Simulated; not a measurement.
# HfS2 (P-3m1): single point with PBE

Aim: the single point of HfS2 with PBE.

Everything below comes from runs of the program. Logs are shortened: lines on timing, memory, paths and dates and some standing lists are left out, and cuts for length are marked.

### Step 1. The structure

Symmetry: P-3m1, No. 164, trigonal system. Conventional cell: a = 3.640 Å, b = 3.640 Å, c = 6.056 Å, α = 90.00°, β = 90.00°, γ = 120.00°. Hf (site symmetry -3m) has 6 S at 2.54 Å as nearest neighbours. S (site symmetry 3m) is surrounded by 3 Hf at 2.54 Å.

The cell is a database's computed one.

### Step 2. Single point, PBE

input.yaml reads:

```yaml
crystal:
  lattice:
    - [3.63966418, 0.0, 0.0]
    - [-1.81983209, 3.1520416411, 0.0]
    - [0.0, 0.0, 6.05556247]
  atoms:
    - { symbol: Hf, position: [0.0, 0.0, 0.0] }
    - { symbol: S, position: [0.3333333333, 0.6666666667, 0.23604795] }
    - { symbol: S, position: [0.6666666667, 0.3333333333, 0.76395205] }
kpoints:
  mp_grid: { grid: [5, 5, 3] }
scf:
  occupations: { method: fermi_dirac, width: 0.04 }
hamiltonian:
  xc: pbe
  pseudopotentials: { kind: all_electron, lapw: { basis_error: 0.002 } }
output:
  forces: true
  stress: true
  eigenvalues: true
```

Potentials or basis: all-electron LAPW, scalar-relativistic.

Launch:

```console
$ dft run input.yaml --threads 2 --pin off --max-ram 6144MiB --backend cpu --events-out ev --progress --plain --runs-dir out
```

What it wrote:

```text
Warning: RAYON_NUM_THREADS=2 ignored (pool sized by the plan → 2); use --threads N
LAPW: plane waves up to 7.829 Å⁻¹, error target 2.0e-3 eV per atom; small_component_spin mean_spin; S in spheres of 1.078 Å, 14 of its electrons in bands, Dirac shells []; Hf in spheres of 1.464 Å, 36 of its electrons in bands, Dirac shells [] (how accurate: hamiltonian.pseudopotentials.lapw.basis_error, Limitations)
Engine: dft, aarch64-unknown-linux-gnu
Pseudopotentials: kind: all_electron
Pseudopotential: Hf, LAPW, valence charge 36, lapw/all_electron/scalar/gaussian/Hf, Koelling and Harmon's equation, gaussian nucleus
Pseudopotential: S, LAPW, valence charge 14, lapw/all_electron/scalar/gaussian/S, Koelling and Harmon's equation, gaussian nucleus
Functional definition: PBE
  parameter kappa = 0.804
  parameter beta = 0.06672455060314922
  exchange = pbe_x(kappa = kappa, mu = beta*pi^2/3)
  correlation = pbe_c(beta = beta)
Crystal: 3 atoms, lattice volume = 69.472 Å³
Basis set: ecut = 233.51924154880965 eV, 549 PW (Γ), exchange–correlation at level 2
Bands: 39, of which v1, the nominal top of the filled ones, is band 32 counted from 1 (31 counted from 0)
Symmetry: 12 space group operations
Space group: P-3m1 (ITA 164), of the structure as read, at distance tolerance 4.1e-5 Å
k-points: 12 of 75
Non-local potential: Hf, projectors of the file, none
Non-local potential: S, projectors of the file, none
Initial density: superposition of atomic densities (chi_scale 0.1, normalization cell, long waves kept (reshape's long-wave potential 0.18 eV rms))
Initial wavefunctions: plane waves of lowest kinetic energy (no species holds an atomic orbital)
Functional: x = pbe(κ = 0.804, μ = 0.2195149727645171), c = pbe(β = 0.06672455060314922)
iter 1 solved again at ethr=3.76e-3 eV; its pass at ethr=1.00e-1 eV (dr2=2.40e0 eV) is discarded
SCF iter   1: F=—  HF=-431981.156828 eV  |F-HF|=—  |Δ(HF+E_count)|=         —  Δρ=4.78e-2  dr2=2.40e0  ethr=3.76e-3  ⟨swp⟩=2.0  Hψ=3112  notcnv=0
preconditioner: auto → Resta (q_TF=auto, 2.691 Å⁻¹)  ε∞=3.6  [insulator: Δε(μ)=2.275 eV  Ē_g=16.527 eV  σ=0.040 eV  W_gap=1.00  n_scr=22 (ndim 8)  ℏωp=26.7 eV  f_vac=0.177  D(μ)=0.00/eV (n_scr^D=0)  ε∞_Penn≈3.6]
SCF iter   2: F=—  HF=-431980.331978 eV  |F-HF|=—  |Δ(HF+E_count)|=   8.25e-1  Δρ=1.83e-2  dr2=3.63e-1  ethr=3.76e-3  ⟨swp⟩=2.9  Hψ=1425  notcnv=0
SCF iter   3: F=—  HF=-431980.278285 eV  |F-HF|=—  |Δ(HF+E_count)|=   5.37e-2  Δρ=1.14e-2  dr2=1.22e-1  ethr=5.67e-4  ⟨swp⟩=2.8  Hψ=1417  notcnv=0
SCF iter   4: F=—  HF=-431980.267168 eV  |F-HF|=—  |Δ(HF+E_count)|=         —  Δρ=4.13e-3  dr2=1.46e-2  ethr=1.91e-4  ⟨swp⟩=2.0  Hψ=1398  notcnv=0
the basis was enlarged: its passes take 187.4 KiB over the memory plan, 2 of 2 planned eigensolver slots
SCF iter   5: F=—  HF=-431980.262726 eV  |F-HF|=—  |Δ(HF+E_count)|=   4.44e-3  Δρ=1.39e-3  dr2=1.59e-3  ethr=2.28e-5  ⟨swp⟩=2.0  Hψ=1367  notcnv=0
iter 6 solved again at ethr=1.96e-7 eV; its pass at ethr=2.48e-6 eV (dr2=1.26e-4 eV) is discarded
SCF iter   6: F=—  HF=-431980.264088 eV  |F-HF|=—  |Δ(HF+E_count)|=   1.36e-3  Δρ=4.05e-4  dr2=1.26e-4  ethr=1.96e-7  ⟨swp⟩=2.0  Hψ=2330  notcnv=0
SCF iter   7: F=—  HF=-431980.264364 eV  |F-HF|=—  |Δ(HF+E_count)|=   2.76e-4  Δρ=8.75e-5  dr2=8.81e-6  ethr=1.96e-7  ⟨swp⟩=3.0  Hψ=1392  notcnv=0
SCF iter   8: F=—  HF=-431980.264389 eV  |F-HF|=—  |Δ(HF+E_count)|=   2.53e-5  Δρ=2.37e-5  dr2=6.19e-7  ethr=1.38e-8  ⟨swp⟩=3.0  Hψ=1418  notcnv=0
SCF iter   9: F=-431980.264391 eV  HF=-431980.264391 eV  |F-HF|=9.95e-8  |Δ(HF+E_count)|=   2.20e-6  Δρ=6.51e-6  dr2=4.67e-8  ethr=9.68e-10  ⟨swp⟩=3.0  Hψ=1408  notcnv=0
SCF 1 converged in 9 iterations: F = -431980.264391 eV  dr2 = 4.67e-8
SCF converged after 9 iterations
Free energy (F): -431980.264391 eV
Harris-Foulkes:  -431980.264391 eV  (|F-HF|=9.95e-8)
Internal energy: -431980.264391 eV  (E = F + TS)
E sigma→0 (E₀):  -431980.264391 eV
Entropy (-TS):   -0.000000 eV (-0.000 meV/atom)
Fermi energy:    9.612127 eV
--- Per-component energies (eV) ---
  E_band       = -4594.029484
  E_kinetic    = 478305.730878
  E_xc         = -9812.007730
  E_electrostatic = -900473.987539  (all electrons and nuclei)
  E_smearing   = -0.000000  (= −TS)
  E_closure    = 0.000000  (closes the sum)
  E_atoms      = -431960.085912  (free atoms, spherical and without spin; not in F)
  Σ components = -431980.264391   (vs F -431980.264391, Δ=0.00e0)
  Basis errors (estimates in eV, not in F): energy 8.9e-4 per atom: plane waves 8.1e-4 (4.8e-4 summed), levels above the bands 3.9e-90, relativity 5.1e-8, radial functions 8.5e-5, core shells 1.3e-6; eigenvalues (radial functions only) 4.0e-6; not estimated: angular momenta, meshes, grids; target (lapw.basis_error) 2.0e-3; muffin-tin radii S 1.078 Å, Hf 1.464 Å
--- Forces (eV/Å), atoms counted from 1 ---
  atom   1  Hf     0.00000000     0.00000000    -0.00000000
  atom   2  S      0.00000000     0.00000000     0.20610473
  atom   3  S      0.00000000    -0.00000000    -0.20610473
  max |Σ_I F_I| component: 1.39e-17 eV/Å
--- Stress (GPa, compression-positive) ---
        1.911666       0.000000       0.000000
        0.000000       1.911666       0.000000
        0.000000       0.000000       2.360817
  P = ⅓ Tr σ = 2.0614 GPa (20.614 kbar)
--- Band table (eV; the first three rows and the last of 12) ---
  k-point 0: bands = ["-195.3190", "-195.3190", "-192.3938", "-192.3922", "-192.3922", "-192.3659", "-192.3659", "-140.0873", "-140.0873", "-140.0873", "-140.0873", "-140.0872", "-140.0872", "-52.9527", "-21.6408", "-21.5220", "-21.5220", "-3.9871", "-3.0805", "-2.9197", "-2.9005", "-2.9005", "-2.8936", "-2.8936", "-2.8770", "-2.1477", "4.4639", "6.2495", "6.2495", "8.9610", "8.9851", "8.9851", "11.0238", "11.0238", "11.7061", "14.5289", "14.5855", "14.5855", "14.8983"]
  k-point 1: bands = ["-195.3190", "-195.3190", "-192.3938", "-192.3922", "-192.3922", "-192.3659", "-192.3659", "-140.0873", "-140.0873", "-140.0873", "-140.0873", "-140.0873", "-140.0873", "-52.9527", "-21.6409", "-21.5220", "-21.5220", "-3.8737", "-3.1147", "-2.9197", "-2.9005", "-2.9005", "-2.8936", "-2.8936", "-2.8771", "-2.3166", "5.0673", "6.2686", "6.2686", "7.8472", "8.9183", "8.9183", "11.0016", "11.0016", "11.9250", "14.8158", "14.8158", "15.1112", "15.7605"]
  k-point 2: bands = ["-195.3190", "-195.3190", "-192.3938", "-192.3922", "-192.3922", "-192.3659", "-192.3659", "-140.0873", "-140.0873", "-140.0873", "-140.0873", "-140.0873", "-140.0873", "-52.9505", "-21.6280", "-21.5885", "-21.5370", "-3.5834", "-3.0469", "-2.9162", "-2.8982", "-2.8959", "-2.8947", "-2.8846", "-2.8690", "-2.2441", "4.9786", "5.8644", "6.4597", "7.0000", "8.2253", "8.8757", "10.8487", "11.9906", "12.3126", "14.2079", "14.6070", "16.1094", "16.7959"]
  k-point 11: bands = ["-195.3190", "-195.3190", "-192.3938", "-192.3922", "-192.3922", "-192.3659", "-192.3659", "-140.0873", "-140.0873", "-140.0873", "-140.0873", "-140.0873", "-140.0873", "-52.9460", "-21.6890", "-21.6070", "-21.6004", "-3.0184", "-2.9603", "-2.9093", "-2.9041", "-2.9026", "-2.8972", "-2.8829", "-2.5424", "-2.2085", "4.6277", "5.5509", "6.3009", "6.7589", "7.1105", "7.6423", "11.2354", "12.6855", "12.8488", "14.5947", "15.6631", "16.5593", "16.9284"]
```

It took 3.7 s on 2 threads of Arm Neoverse V1, shared host; peak memory 0.28 GiB.

What came out:

- Free energy: -431980.2644 eV
- Pressure: 2.1 GPa
- Largest force: 0.206 eV/Å
- Band gap on the k mesh: 1.28 eV, indirect (least direct gap 1.97 eV)

Forces on the atoms (eV/Å):
```
Hf   0.000  0.000  0.000
S    0.000  0.000  0.206
S    0.000  0.000 -0.206
```

Caveat: spin-orbit coupling is left out, which moves the levels of the heavy elements; an odd mesh through Γ misses points on the zone boundary, where band edges often lie; this functional lacks dispersion, which binds the layers, so the pressure and a relaxed spacing across them are unreliable.

### Step 3. Against experiment

Step 2. The gap isn't set beside the measured one, since this odd mesh misses points on the zone boundary.
